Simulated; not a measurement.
## Conduction electrons in Zr (P6_3/mmc)

```
Zr
1.0
     3.24434    0.00000    0.00000
    -1.62217    2.80968    0.00000
     0.00000    0.00000    5.15930
Zr
2
Direct
  0.33333 0.66667 0.25000
  0.66667 0.33333 0.75000
```

Computed, not measured; unless marked otherwise by r²SCAN, all-electron LAPW, scalar-relativistic. k mesh 14×14×8, fine mesh 20×20×12, Fermi-Dirac smearing of 0.100 eV, basis error target 1 meV/atom. The cell was relaxed by PAW under this functional.

Levels and slopes are solved on a 20×20×12 mesh, and each state is taken as quadratic over its cell.

Task: What is the density of states at the Fermi level, and which bare Sommerfeld coefficient follows?

Result: N(E_F) = 0.73 states/eV/atom (both spins), so γ = (π²/3) k_B² N(E_F) = 1.72 mJ/(mol-atom K²) without electron-phonon or spin-fluctuation enhancement.

Task: What Drude plasma energy and σ/τ do the band velocities give?

Result: (ħω_p,α)² = (e²/ε₀VN_k) Σ_nkσ (∂E/∂k_α)² δ(E − E_F) gives ħω_p = (4.00, 4.00, 4.07) eV along x, y, z, and σ/τ = ε₀ω_p² = 3.27×10²⁰ Ω⁻¹m⁻¹s⁻¹ along x. Weighted by the density of states, the mean Fermi speed is 0.409×10⁶ m/s; the surface has an area of 10.4 Å⁻² for each spin direction.

Task: Which bands cross the Fermi level, and what do they carry?

Result: 

```csv
band,filled part,N (states/eV/cell),speed (10⁶ m/s),5th to 95th percentile,area (Å⁻²),filling
1,0.97,0.15,0.574,0.12 to 0.78,1.49,nearly full
2,0.92,0.338,0.484,0.21 to 0.60,2.84,nearly full
3,0.08,0.643,0.389,0.12 to 0.71,4.34,nearly empty
4,0.02,0.329,0.298,0.16 to 0.48,1.7,nearly empty
```

Task: Map the plane k₃ = 0 of the mesh: how many bands lie under the Fermi level at each point, counted from the least on the plane?

Result: k₁ runs to the right and k₂ upwards, each from −½ to ½ with 0 in the middle (the axes needn't be at right angles):
```
22222222222222222222
22222222222222222222
22222222222222222222
22222222222222222222
22222222222222222222
22222222222222222222
22222221001222222222
22222220000022222222
22222220000002222222
22222221000001222222
22222222000000222222
22222222200000222222
22222222221001222222
22222222222222222222
22222222222222222222
22222222222222222222
22222222222222222222
22222222222222222222
22222222222222222222
22222222222222222222
```

Task: On PAW files the program sums the optical response inside the mesh cells, interband lines and its own Drude term. Where does ε₁ rise through zero (a sharp plasmon if ε₂ is small there), and how much light is reflected?

Result: 

```
Fine mesh                         : 20, 20, 12
Window top                        : 20 eV
Line width                        : 0.1 eV
Drude damping                     : 0.1 eV
ε₁ rises through zero at x        : 0.55, 1.41, 7.82, 9.59, 16.59 eV
ε₂ there x                        : 39.79, 35.03, 2.04, 0.95, 0.4
ε₁ rises through zero at z        : 0.42, 1.07, 9.5, 16.43 eV
ε₂ there z                        : 77.67, 44.01, 0.89, 0.39
Plasma energy (x, y, z)           : 4.043, 4.043, 4.283 eV
Reflectivity at 1 eV, x-polarised : 0.6164
Reflectivity at 2 eV, x-polarised : 0.5659
Reflectivity at 3 eV, x-polarised : 0.6398
```

The plasma energy here is the program's own sum at the run's smearing; it differs from the value above by up to 5 %, through mesh and smearing.

Task: What does PAW give for the same cell?

Result: N(E_F) = 0.73 states/eV/atom and ħω_p,x = 4.00 eV.

Limits of these numbers: these sums move with the mesh, by several per cent and more for small sheets; frozen-core PAW files fitted under PBE, their cores solved anew for the functional of the run.

Cost: of two timed runs behind this (r2SCAN band structure; inputs of 2 atoms), the shorter took 2.2 min of wall time and the longer 5 min, on one thread of Intel Xeon Platinum 8488C (Sapphire Rapids). Launch command: `dft run input.yaml --threads 1 --pin off --max-ram 3072MiB --backend cpu --events-out ev --progress --plain --runs-dir out`. The hosts were shared with other jobs. The program was a development build.
